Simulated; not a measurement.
Before relaxation, 1 COS a cell, donor, over a top S site (ZnS, P6_3mc (No. 186), (1 0 0) face):

```
CELL_PARAMETERS angstrom
7.58789 0.00000 0.00000
0.00000 6.23549 0.00000
0.00000 0.00000 25.22977
ATOMIC_POSITIONS crystal
Zn 0.50000 0.99439 0.31709
Zn 0.00000 0.99439 0.31709
S 0.50000 0.62061 0.31709
S 0.00000 0.62061 0.31709
Zn 0.75000 0.49439 0.36050
Zn 0.25000 0.49439 0.36050
S 0.75000 0.12061 0.36050
S 0.25000 0.12061 0.36050
Zn 0.75000 0.98954 0.45117
Zn 0.25000 0.98954 0.45117
S 0.75000 0.61196 0.45036
S 0.25000 0.61196 0.45036
Zn 0.00000 0.43419 0.47261
Zn 0.50000 0.43419 0.47261
S 0.00000 0.09277 0.49611
S 0.50000 0.09277 0.49611
O 0.00000 0.09277 0.60788
C 0.00000 0.09277 0.65693
S 0.00000 0.09277 0.72080
```

The calculation used an electronic-structure code, DFT PBE+D3(BJ), scalar-relativistic, plane waves, PAW. Cutoff 420 eV; k points 2×3×1 on the computed 19-atom cell (Γ-centred); Gaussian smearing, width 0.05 eV; no spin polarisation. A dipole correction removes the field between periodic images along c.

Atoms 1, 2, 3, 4, 5, 6, 7, 8 (counted from 1) are held. The cell is fixed. Force threshold 0.04 eV/Å.

(1) Where does it end?

The end is the local minimum or symmetric point that this start leads to. The slab is only 4.4 Å thick, so the energy isn't converged with thickness.

Answers

(1) The energy falls by 0.537 eV in 31 steps, to:

```xyz
19
Lattice="7.5879 0.0000 0.0000 0.0000 6.2355 0.0000 0.0000 0.0000 25.2298" Properties=species:S:1:pos:R:3 pbc="T T T"
Zn    3.7939    6.2005    8.0000
Zn    0.0000    6.2005    8.0000
S     3.7939    3.8698    8.0000
S     0.0000    3.8698    8.0000
Zn    5.6909    3.0827    9.0952
Zn    1.8970    3.0827    9.0952
S     5.6909    0.7521    9.0952
S     1.8970    0.7521    9.0952
Zn    5.6792    6.1655   11.3769
Zn    1.9087    6.1655   11.3769
S     5.6875    3.8167   11.3647
S     1.9004    3.8167   11.3647
Zn    0.0000    2.7190   11.9320
Zn    3.7939    2.7066   11.9330
S     0.0000    0.5789   12.4742
S     3.7939    0.5783   12.5278
O     0.0000    2.3209   15.5485
C     0.0000    1.1804   15.8123
S     0.0000   -0.3435   16.1642
```

Wall-clock times: PBE+D3(BJ) cell relaxation (4 atoms), 30 s; PBE+D3(BJ) relaxation (2 runs, 16 to 19 atoms), 79 s to 12 min each. They ran on 4 threads of Arm Neoverse V1 or Intel Xeon at 2.7 GHz. Launch command: `dft run input.yaml --threads 4 --pin off --max-ram 10240MiB --backend cpu --events-out ev --progress --plain --runs-dir out`. Each time covers all that its run computed. The hosts were shared, so the times are rough. The program was a development build.
